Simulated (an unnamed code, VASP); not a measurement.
One calculation of EuS, two programs

The input INCAR:

```
SYSTEM = EuS
ALGO = Normal
EDIFF = 1E-7
ENCUT = 520
GGA = CA
ISIF = 2
ISMEAR = -1
ISPIN = 2
LASPH = .True.
LCHARG = .False.
LMAXMIX = 6
LORBIT = 11
LREAL = .False.
LWAVE = .False.
MAGMOM = 7 0
NBANDS = 22
NELM = 120
PREC = Accurate
SIGMA = 0.05
```

The input KPOINTS:

```
k-points
0
Gamma
  8 8 8
  0 0 0
```

File POSCAR:

```
EuS
1.0
    0.0000000000      2.9785000000      2.9785000000
    2.9785000000      0.0000000000      2.9785000000
    2.9785000000      2.9785000000      0.0000000000
Eu S
1 1
Direct
    0.0000000000      0.0000000000      0.0000000000
    0.5000000000      0.5000000000      0.5000000000
```

File KPOINTS_OPT:

```
path GXWKGLUWLK,UX
15
line-mode
reciprocal
 0.0000000000  0.0000000000  0.0000000000  G
 0.5000000000  0.0000000000  0.5000000000  X

 0.5000000000  0.0000000000  0.5000000000  X
 0.5000000000  0.2500000000  0.7500000000  W

 0.5000000000  0.2500000000  0.7500000000  W
 0.3750000000  0.3750000000  0.7500000000  K

 0.3750000000  0.3750000000  0.7500000000  K
 0.0000000000  0.0000000000  0.0000000000  G

 0.0000000000  0.0000000000  0.0000000000  G
 0.5000000000  0.5000000000  0.5000000000  L

 0.5000000000  0.5000000000  0.5000000000  L
 0.6250000000  0.2500000000  0.6250000000  U

 0.6250000000  0.2500000000  0.6250000000  U
 0.5000000000  0.2500000000  0.7500000000  W

 0.5000000000  0.2500000000  0.7500000000  W
 0.5000000000  0.5000000000  0.5000000000  L

 0.5000000000  0.5000000000  0.5000000000  L
 0.3750000000  0.3750000000  0.7500000000  K

 0.6250000000  0.2500000000  0.6250000000  U
 0.5000000000  0.0000000000  0.5000000000  X
```

input.yaml

```yaml
crystal:
  lattice:
    - [0.0, 2.9785, 2.9785]
    - [2.9785, 0.0, 2.9785]
    - [2.9785, 2.9785, 0.0]
  atoms:
    - { symbol: Eu, position: [0.0, 0.0, 0.0], spin: 7.0 }
    - { symbol: S, position: [0.5, 0.5, 0.5] }
hamiltonian:
  xc: lda
  pseudopotentials: { kind: paw }
magnetization:
  spin_polarized: true
kpoints:
  mp_grid: { grid: [8, 8, 8] }
  band_path:
    path:
      - [[0.0, 0.0, 0.0], [0.5, 0.0, 0.5], [0.5, 0.25, 0.75], [0.375, 0.375, 0.75], [0.0, 0.0, 0.0], [0.5, 0.5, 0.5], [0.625, 0.25, 0.625], [0.5, 0.25, 0.75], [0.5, 0.5, 0.5], [0.375, 0.375, 0.75]]
      - [[0.625, 0.25, 0.625], [0.5, 0.0, 0.5]]
    npoints: 14
scf:
  occupations: { method: fermi_dirac, width: 0.05 }
  n_extra_bands: 6
output:
  forces: true
  stress: true
  eigenvalues: true
  fatbands: false
  write_density: true
  write_potential: true
  elf: true
  volumetric_format: npy
```

Alike in both runs: task band structure; functional LDA; k mesh 8 × 8 × 8; occupations fermi-dirac, width 0.05 eV; collinear spin, ferromagnetic start.

```csv
,VASP,unnamed code
version,VASP 6.6.1,unnamed code
potentials or method,"VASP PAW PBE potentials, release 64 (Eu, S)",unnamed-code PAW
plane-wave cutoff (eV),520,420
valence electrons in the cell,23,23
```

|  | VASP | unnamed code | unnamed code less VASP |
| --- | --- | --- | --- |
| gap on the k mesh at the Fermi level (eV) | none | none | - |
| pressure (GPa) | -7.6 | -7.4 | +0.20 |
| net moment per atom (μB) | 3.48 | 3.48 | +0.006 |
| size of the moment on the site where the two differ most (μB) | 6.59 | 6.74 | +0.149 |

Site moments also hang on the region over which each program counts them. A gap of «none» marks a metal or a gap that the smearing closes.

Caveats: spin-orbit coupling is left out, which moves the levels of the heavy elements; a cell with one magnetic atom can't hold antiferromagnetic order, which such compounds often take; without U or exact exchange the f levels are misplaced, which can close gaps and shift moments and volumes; the PAW data sets were made with another functional, which shifts forces and pressure a little (VASP); the PAW data sets come from PBE, with cores solved anew for the run's functional, which leaves a small shift of forces and pressure (unnamed code). The state reached can hang on the start; a lower one may exist.

Time and hardware:

- unnamed code: 4.8 s of wall time on 2 threads of an Arm Neoverse V2, started by `dft run input.yaml --threads 2 --pin off --max-ram 5632MiB --backend cpu --events-out ev --progress --plain --runs-dir out`.

Each time is that of a single run on a host shared with other jobs, which can slow it. A time includes anything else that the run computed. The unnamed code was a development build. These times show the scale of the cost.
